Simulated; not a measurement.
**LaMg3: relaxation of cell and atoms**

Theory: DFT, PBE, all-electron LAPW, scalar-relativistic.

Command: `dft run input.yaml --threads 1 --pin off --max-ram 3072MiB --backend cpu --events-out ev --progress --plain --runs-dir out` The run took 33 s on 1 thread of AMD EPYC 9R45 96-Core Processor (Zen 5), on a shared host, peak memory 0.51 GiB.

```yaml
crystal:
  lattice:
    - [-2.6137671395, 2.6137671395, 3.7074374129]
    - [2.6137671395, -2.6137671395, 3.7074374129]
    - [2.6137671395, 2.6137671395, -3.7074374129]
  atoms:
    - { symbol: La, position: [0.0, 0.0, 0.0] }
    - { symbol: Mg, position: [0.5, 0.5, 0.0] }
    - { symbol: Mg, position: [0.25, 0.75, 0.5] }
    - { symbol: Mg, position: [0.75, 0.25, 0.5] }
kpoints:
  mp_grid: { grid: [9, 9, 9] }
scf:
  occupations: { method: fermi_dirac, width: 0.05 }
hamiltonian:
  xc: pbe
  pseudopotentials: { kind: all_electron, lapw: { basis_error: 0.001 } }
output:
  forces: true
  stress: true
relax:
  f_tol: 0.005
  max_steps: 80
  cell: {}
```

No spin–orbit coupling, which matters for the heavy atoms here.

Structure from Materials Project entry mp-2306 (possibly hypothetical). The listed cell was then made from it by scaling, straining or moving an atom.

Each frame lists the cell vectors (Å), then Cartesian positions (Å); symmetry keeps all forces zero. Free energies count from the first step, -247462.8877 eV.

The walk took 3 evaluations in all; steps that aren't listed are left out.

Step 1: E = 0.0 meV, P = 1.75 GPa

```
cell -2.6138 2.6138 3.7074 2.6138 -2.6138 3.7074 2.6138 2.6138 -3.7074
La    0.0000    0.0000    0.0000
Mg    0.0000    0.0000    3.7074
Mg    2.6138    0.0000    1.8537
Mg    0.0000    2.6138    1.8537
```

Q: How does the relaxation end?

A: It converges, with a = 5.309 Å, b = 5.309 Å, c = 5.309 Å, α = 120.05°, β = 120.05°, γ = 89.91° for the cell as listed; within 0.05 Å it has space group Fm-3m; smaller departures are within what the tolerances leave open. The last solve (on a basis chosen afresh for the final cell, so its energy is not quite comparable) gives E = -23.9 meV, P = 0.03 GPa:
```
cell -2.6527 2.6527 3.7572 2.6527 -2.6527 3.7572 2.6527 2.6527 -3.7572
La    0.0000    0.0000    0.0000
Mg    0.0000    0.0000    3.7572
Mg    2.6527    0.0000    1.8786
Mg    0.0000    2.6527    1.8786
```
